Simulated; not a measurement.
All numbers below come from an electronic-structure code, DFT PBE+D3(BJ), scalar-relativistic, plane waves, PAW. Settings: cutoff 420 eV, Γ-centred meshes spaced at most about 0.3 Å⁻¹, and about 0.25 Å⁻¹ or finer for metals (2π included), Gaussian smearing. No spin polarisation.

All energies are static (0 K, no zero-point motion).

Two forms of HgBr were relaxed alike.

A.

```
CELL_PARAMETERS angstrom
-2.10445 2.10445 3.30399
2.10445 -2.10445 3.30399
2.10445 2.10445 -3.30399
ATOMIC_POSITIONS crystal
Hg 0.50000 0.50000 0.00000
Br 0.00000 0.00000 0.00000
```

B.

```
CELL_PARAMETERS angstrom
-2.32509 2.32509 5.64099
2.32509 -2.32509 5.64099
2.32509 2.32509 -5.64099
ATOMIC_POSITIONS crystal
Hg 0.11543 0.11543 0.00000
Hg 0.88457 0.88457 0.00000
Br 0.34545 0.34545 0.00000
Br 0.65455 0.65455 0.00000
```

Question: Which would you expect to be lower, and how large is the difference?

Answer: B is lower, by 234 meV/atom. A has space group I4/mmm (No. 139), 29.3 Å³/atom and no gap on its mesh; B has space group I4/mmm (No. 139), 30.5 Å³/atom and a gap of 1.91 eV. Counting Br atoms around Hg (those within 1.25 times the shortest such distance or 1.15 times the sum of covalent radii; a plus sign parts nearer from farther groups; the shortest distance is added where it is long for a bond), A has Hg 4+2 from 3.0 Å and B has Hg 1. Origin: A, invented; B, reached from a cell as deposited in COD, among other starts.

These runs have no spin–orbit coupling, which can matter for Hg. Kohn–Sham gaps at this level usually fall short of measured ones. The missing spin–orbit coupling can work the other way here. In I4/mmm at 29.3 Å³/atom an odd number of electrons in the primitive cell allows no gap without spin; a larger cell or a magnetic state could open one. Cells relaxed within their symmetry can be saddle points.
